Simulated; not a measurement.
Crystal: HfS2.

```
Hf S
1.0
     3.63966    0.00000    0.00000
    -1.81983    3.15204    0.00000
     0.00000    0.00000    6.05556
Hf S
1 2
Direct
  0.00000 0.00000 0.00000
  0.33333 0.66667 0.23605
  0.66667 0.33333 0.76395
```

The cell is a database's computed one.

Base run:

- Program: an electronic-structure code
- Functional: PBEsol
- Potentials or basis: all-electron LAPW, scalar-relativistic
- Cutoff: 234 eV (chosen from the basis error)
- Basis error allowed: 0.002 eV/atom
- k mesh: 8 × 8 × 5
- Occupations: fermi-dirac, width 0.05 eV
- Spin: no spin polarisation

Its results: band gap on the k mesh 1.11 eV, indirect (least direct gap 1.84 eV); pressure -1.4 GPa; largest force 0.011 eV/Å.

The run is repeated on the same cell with these changes: functional from PBEsol to LDA. What comes out?

Band gap on the k mesh 1.04 eV, indirect (least direct gap 1.76 eV); pressure -3.9 GPa; largest force 0.206 eV/Å.

LDA binds more tightly than PBEsol, so the same cell stands under less pressure.

Caveats: spin-orbit coupling is left out, which moves the levels of the heavy elements; this functional lacks dispersion, which binds the layers, so the pressure and a relaxed spacing across them are unreliable (some runs).

Wall time of the runs with 3 atoms in the input: LDA band structure, 17 s; PBEsol band structure, 19 s. They ran on 2 threads of Intel Xeon Platinum 8375C (Ice Lake). Each time covers all that its run computed. The hosts were shared, and the program was a development build.
